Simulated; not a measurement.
The system is Ag3SI.

```
I Ag S
1.0
     3.44169    1.98706    2.81013
    -3.44169    1.98706    2.81013
     0.00000   -3.97412    2.81013
I Ag S
1 3 1
Direct
  0.50000 0.50000 0.50000
  0.88950 0.01750 0.53000
  0.01750 0.53000 0.88950
  0.53000 0.88950 0.01750
  0.03190 0.03190 0.03190
```

* Program: an electronic-structure code
* Task: single point
* Functional: PBE
* Potentials or basis: built-in PAW
* Cutoff: 420 eV (not typed: the program's choice for these potentials)
* k mesh: 6 × 6 × 6
* Occupations: fermi-dirac, width 0.05 eV
* Spin: no spin polarisation

On this cell: pressure 2.7 GPa; largest force 0.370 eV/Å; band gap on the k mesh 0.63 eV, indirect (least direct gap 1.08 eV).

The same run follows on a disturbed copy (atoms moved at random, drawn with an rms of 0.05 Å):

```
I Ag S
1.0
     3.44169    1.98706    2.81013
    -3.44169    1.98706    2.81013
     0.00000   -3.97412    2.81013
I Ag S
1 3 1
Direct
  0.50702 0.50052 0.49500
  0.87961 0.00856 0.53374
  0.01806 0.53183 0.88847
  0.53149 0.88288 0.00965
  0.04087 0.03326 0.03282
```

Task: What does the disturbed cell give?

Result: The energy moves by +0.1 meV/atom; pressure 2.6 GPa; largest force 0.368 eV/Å; band gap on the k mesh 0.60 eV, indirect (least direct gap 0.98 eV).

Forces in eV/Å, atoms in the order of the input:
```
I    0.012 -0.047 -0.247
Ag  -0.040  0.219 -0.046
Ag   0.157 -0.015 -0.075
Ag   0.029 -0.054  0.052
S   -0.159 -0.103  0.316
```

Stress tensor (GPa, compression positive):
```
 2.64 -0.04  0.07
-0.04  2.33  0.04
 0.07  0.04  2.96
```

Caveats: spin-orbit coupling is left out, which moves the levels of the heavy elements.

A k mesh can miss the band edges.

Run times: of two timed runs behind this (PBE single point; inputs of 5 atoms), the shorter took 15 s of wall time and the longer 35 s, on 2 threads of Intel Xeon at 2.7 GHz. Launch command: `dft run input.yaml --threads 2 --pin off --max-ram 5120MiB --backend cpu --events-out ev --progress --plain --runs-dir out`. The hosts were shared, and the program was a development build.
